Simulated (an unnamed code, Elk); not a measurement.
**Core levels of TlSe**

```
CELL_PARAMETERS angstrom
3.75265 0.00000 0.00000
0.00000 3.75265 0.00000
0.00000 0.00000 3.75265
ATOMIC_POSITIONS crystal
Tl 0.50000 0.50000 0.50000
Se 0.00000 0.00000 0.00000
```

Atoms are numbered in the order listed.

The cell is the one relaxed in the Materials Project (mp-10647), not relaxed further here; entries there can be hypothetical.

The calculation used Elk 11.2.3 with local patches, DFT, PBE, all-electron APW+lo, Dirac cores, scalar-relativistic bands.

Numerical set-up: a Γ-centred 9×9×9 k mesh, Fermi–Dirac smearing of 0.0544 eV, R·Kmax = 8 on the mean sphere radius, lmax = 10, no spin polarisation; the unnamed code's LAPW agrees with Elk's plain run of this crystal in finding no gap (where the two part, Elk's levels and gaps are left out).

Levels are Kohn–Sham eigenvalues in eV below the Fermi level. Cores are solved by the Dirac equation on point nuclei, without Breit or QED terms; the bands are scalar-relativistic. These are initial-state values: measured binding energies are usually larger (except deep s levels of the heaviest atoms), while splittings and shifts carry over better.

Tl1 (sphere radius 2.80 bohr, 79.46 e inside): 1s 85487.4, 2s 15204.3, 2p1/2 14591.9, 2p3/2 12525.8, 3s 3625.3, 3p1/2 3349.8, 3p3/2 2890.4, 3d3/2 2437.0, 3d5/2 2338.9, 4s 805.61, 4p1/2 686.98, 4p3/2 575.29, 4d3/2 382.02, 4d5/2 361.19, 4f5/2 111.71, 4f7/2 107.11, 5s 125.86
Se2 (sphere radius 2.40 bohr, 32.32 e inside): 1s 12495.0, 2s 1600.42, 2p1/2 1435.09, 2p3/2 1393.33, 3s 207.35, 3p1/2 150.81, 3p3/2 144.94

Problem. What are the spin–orbit splittings of the core shells of Tl1?

Solution. 2p 2066.1 eV, 3p 459.4 eV, 3d 98.1 eV, 4p 111.7 eV, 4d 20.8 eV, 4f 4.6 eV.

Shifts from these values (positive: deeper below the Fermi level) under changes of the run:

```
               change  Tl1 1s (eV)  Tl1 5s (eV)  Se2 1s (eV)  Se2 3p3/2 (eV)
volume scaled by 0.96        +0.04        +0.05        +0.05           +0.06
volume scaled by 1.02        -0.01        -0.02        -0.02           -0.03
```

Wall times with 2 atoms in the input: unnamed code, 21 s, on one thread of Arm Neoverse N1 (where recorded). The times give a sense of scale. Some hosts were shared, so the times are rough. The unnamed code was a development build.
